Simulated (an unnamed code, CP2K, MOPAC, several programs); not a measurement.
Energy against volume for CaCl2 (started from an entry of an open crystallographic database), at fixed shape and fractional coordinates, computed by several methods (PBE and r2SCAN, where shown, with plane waves in the unnamed code); the cell shown is that of r2SCAN. With free coordinates or axes held, a curve is too stiff, and on another method's shape its minimum isn't the method's own volume. Space group Pnnm (No. 58), orthorhombic; a = 6.247 Å, b = 6.492 Å, c = 4.153 Å in the conventional setting, 28.07 Å³ an atom. Around Ca lie 6 Cl at 2.74–2.75 Å; around Cl lie 3 Ca at 2.74–2.75 Å. Calculated for a static, non-magnetic cell. Energies count from each curve's lowest point; fits are third-order Birch-Murnaghan.

```
CELL_PARAMETERS angstrom
6.24700 0.00000 0.00000
0.00000 6.49208 0.00000
0.00000 0.00000 4.15322
ATOMIC_POSITIONS crystal
Ca 0.00000 0.00000 0.00000
Ca 0.50000 0.50000 0.50000
Cl 0.27218 0.33246 0.00000
Cl 0.72782 0.66754 0.00000
Cl 0.77218 0.16754 0.50000
Cl 0.22782 0.83246 0.50000
```

light PBE (260 eV, its own mesh), on the shape of the cell shown:
```csv
V (Å³/atom),E (meV/atom)
25.827,36.01
26.950,11.78
28.073,0.00
29.196,0.39
30.319,5.69
31.442,20.99
```
The points scatter about a smooth fit, as a low cutoff and a light mesh can make them, so no fit is quoted.

PBE/SZV (CP2K), on the shape of the cell shown:
```csv
V (Å³/atom),E (meV/atom)
24.704,255.24
26.389,132.28
28.073,56.63
29.757,15.60
31.442,0.00
```
The lowest point is an end point, so the minimum isn't bracketed.

PM7 (MOPAC), on the shape of the cell shown, as a cluster of 48 atoms at the zone centre:
```csv
V (Å³/atom),E (meV/atom)
24.704,0.00
26.389,6.26
28.073,42.91
29.757,108.01
31.442,192.97
```
The lowest point is an end point, so the minimum isn't bracketed.

PBE/DZVP (CP2K), on the shape of the cell shown:
```tsv
V (Å³/atom)	E (meV/atom)
24.704	87.94
26.389	27.92
28.073	1.69
29.757	0.00
31.442	16.16
```
V₀ = 29.03 Å³ an atom and B₀ = 33 GPa.

**Question.** r2SCAN, on the shape of its own relaxed cell, gives

| V (Å³/atom) | E (meV/atom) |
| --- | --- |
| 26.389 | 13.24 |
| 27.231 | 3.14 |
| 28.073 | 0.00 |
| 28.915 | 2.77 |
| 29.757 | 10.55 |

What equilibrium volume and bulk modulus follow?

**Answer.** V₀ = 28.08 Å³ an atom and B₀ = 37 GPa.

Wall times, where recorded: PBE single point in the unnamed code (6 runs, 6 atoms), 0.68 to 1.1 s each on 2 threads; r2SCAN single point in the unnamed code (5 runs, 6 atoms), 11 to 13 s each on 2 threads. They ran on Arm Neoverse V2. Each time covers all that its run computed. The hosts were shared, and the unnamed code was a development build.
